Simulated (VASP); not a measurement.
Runs of VASP 6.6.1 on SnAu. Symmetry: P6_3/mmc, No. 194, hexagonal system. Conventional cell: a = 4.333 Å, b = 4.333 Å, c = 5.552 Å, α = 90.00°, β = 90.00°, γ = 120.00°. Sn (site symmetry -6m2) has 6 Au at 2.86 Å as nearest neighbours. Au (site symmetry -3m) has 2 Au at 2.78 Å and 6 Sn at 2.86 Å as nearest neighbours. The cell is a database's computed one.

| level | k mesh | cutoff (eV) | smearing | gap on the mesh (eV) | pressure (GPa) |
| --- | --- | --- | --- | --- | --- |
| r2SCAN | 12 × 12 × 8 | 520 | gaussian 0.1 eV | none | (a) |
| PBEsol | 18 × 18 × 12 | 520 | gaussian 0.1 eV | none | -0.1 |
| PBEsol | 12 × 12 × 8 | 900 | gaussian 0.1 eV | none | 0.0 |
| PBEsol | 12 × 12 × 8 | 520 | gaussian 0.5 eV | none | 0.0 |
| PBEsol | 12 × 12 × 8 | 700 | gaussian 0.1 eV | none | 0.0 |

Alike in all rows: task single point; potentials or basis VASP PAW PBE potentials, release 64 (Sn_d, Au); no spin polarisation; cell as given.

**Question.** Fill in the values left out.

**Answer.** (a) 1.9.

Caveats: the PAW data sets were made with another functional, which shifts forces and pressure a little.

A k mesh can miss the band edges, and the runs leave out spin-orbit coupling on Au, Sn.

A gap of «none» marks a metal or a gap under the smearing width.

Wall time of the runs with 4 atoms in the input: PBEsol single point (4 runs), 9.1 to 25 min each; r2SCAN single point, 32 min. They ran on one MPI rank of AMD EPYC 9R45 (Zen 5). Launch command: `mpirun -np 1 vasp_std > vasp.out`. Each time covers all that its run computed. The hosts were shared with other jobs.
